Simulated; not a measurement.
# TiAl3: the effect of functional

TiAl3:

```
CELL_PARAMETERS angstrom
-1.88528 1.88528 4.22281
1.88528 -1.88528 4.22281
1.88528 1.88528 -4.22281
ATOMIC_POSITIONS crystal
Ti 0.00000 0.00000 0.00000
Al 0.25000 0.75000 0.50000
Al 0.75000 0.25000 0.50000
Al 0.50000 0.50000 0.00000
```

The cell comes from a database or a generator and needn't be the stable form of this composition.

The cell isn't the ideal one: volume scaled by 0.96.

Alike in all runs:

* Program: an electronic-structure code
* Task: single point
* Potentials or basis: all-electron LAPW, scalar-relativistic
* Cutoff: 202 eV (chosen from the basis error)
* Basis error allowed: 0.002 eV/atom
* k mesh: 10 × 10 × 10
* Occupations: fermi-dirac, width 0.05 eV
* Spin: no spin polarisation

```tsv
functional	pressure (GPa)
LDA	1.0
PBEsol	4.3
r2SCAN	?
```

**Question.** What does the run with functional r2SCAN give?

**Answer.** Pressure 5.3 GPa.

Wall times with 4 atoms in the input: LDA single point, 43 s; PBEsol single point, 49 s; r2SCAN single point, 53 s. They ran on 2 threads of Intel Xeon at 2.5 GHz (Skylake/Cascade Lake). Each time covers all that its run computed. The hosts were shared, and the program was a development build.
